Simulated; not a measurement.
Here is a calculation.

File input.yaml:

```yaml
crystal:
  lattice:
    - [3.6613, 0.0, 0.0]
    - [-1.83065, 3.1707788109, 0.0]
    - [0.0, 0.0, 5.3562]
  atoms:
    - { symbol: Se, position: [0.6666666667, 0.3333333333, 0.75] }
    - { symbol: Se, position: [0.3333333333, 0.6666666667, 0.25] }
    - { symbol: Ni, position: [0.0, 0.0, 0.5], spin: 1.0 }
    - { symbol: Ni, position: [0.0, 0.0, 0.0], spin: 1.0 }
hamiltonian:
  xc: pbe
  pseudopotentials: { kind: paw }
magnetization:
  spin_polarized: true
kpoints:
  mp_grid: { grid: [8, 8, 5] }
scf:
  occupations: { method: fermi_dirac, width: 0.05 }
basis:
  ecutwfc: "600 eV"
output:
  forces: true
  stress: true
  eigenvalues: true
```

Potentials or basis: built-in PAW.

Launch:

```sh
$ dft run input.yaml --threads 2 --pin off --max-ram 5120MiB --backend cpu --events-out ev --progress --plain --runs-dir out
```

(1) What does it give for the band gap on the k mesh?

(2) What does it give for the absolute moment?

(3) Estimate the net moment.

(4) What does it give for the pressure?

Results:

(1) none (metal or under the smearing width).

(2) 0.00 μB per cell.

(3) 0.00 μB per cell.

(4) -0.2 GPa.

Caveat: the starting moments weren't kept.

The PBE single point behind this (4 atoms in its input) took 24 s of wall time on 2 threads of Intel Xeon at 2.5 GHz (Skylake/Cascade Lake), with a peak memory of 0.55 GiB. The host was shared, so the time is rough. The program was a development build.
